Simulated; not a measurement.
# BP: the change of energy above lowest point with volume scale

Results calculated with an electronic-structure code, not measured. Free energy against uniform scaling of the volume at fixed shape and fractions; periodic cell, basis, potentials, k mesh and filling as listed.

The cell before it is scaled or strained (space group F-43m, No. 216):
```
CELL_PARAMETERS angstrom
0.00000 2.26900 2.26900
2.26900 0.00000 2.26900
2.26900 2.26900 0.00000
ATOMIC_POSITIONS crystal
B 0.00000 0.00000 0.00000
P 0.25000 0.25000 0.25000
```

Settings of every row: functional PBE; dispersion none; potentials all-electron LAPW; k mesh 8x8x8; k shift 0x0x0; occupations cold; smearing width 0.01 eV; spin none; basis error target 0.0005 eV/atom.

| row | volume scale | V (Å³/atom) | energy above lowest point (meV/atom) |
| --- | --- | --- | --- |
| 1 | 0.94 | 10.981 | 28.9 |
| 2 | 0.96 | 11.214 | 13.5 |
| 3 | 0.98 | 11.448 | 4.1 |
| 4 | 1 | 11.682 | 0 |
| 5 | 1.02 | 11.915 | 0.7 |
| 6 | 1.04 | 12.149 | 5.9 |
| 7 | 1.06 | 12.383 | ? |

Question: what energy above lowest point should row 7 give?

Worked fit of energy above lowest point. Take u = (V_r/V)^(2/3) − 1 with V_r = 11.565 Å³ an atom, which is twice the finite (Eulerian) strain; such expansions in the strain, on which the Birch-Murnaghan equation of state is built, carry the rest volume and the bulk modulus. The shown rows have u = 0.03515, 0.02076, 0.0068, -0.00669, -0.01968, -0.03231. Least squares give energy above lowest point = 1.39 + 302 × u + 13664 × u² meV/atom; a straight line predicts inner rows, each left out in turn, worse (root mean square 6 against 0.05 meV/atom). All shown rows lie on it to the printed digit. Its lowest point lies at u = -0.0111, or V = 11.76 Å³ an atom, and the curvature there gives the bulk modulus at fixed shape and fractions, B = (4/9)(1 + u)² E″(u)/V = 162 GPa. The withheld row has u = -0.04454, so the fit gives 1.39 + 302 × (-0.04454) + 13664 × (-0.04454)² = 15.0 meV/atom.

The calculation gave 15.1 meV/atom. The fit lies 0.1 meV/atom (0.35 % of the column's range) below it, one unit of the last digit. This row lies beyond the range of the fit.

Timing: 7 timed runs behind this (inputs of 2 atoms) took 5.3 to 5.6 s of wall time each (median 5.5 s), on one thread of Arm Neoverse N1. The hosts were shared, and the program was a development build.
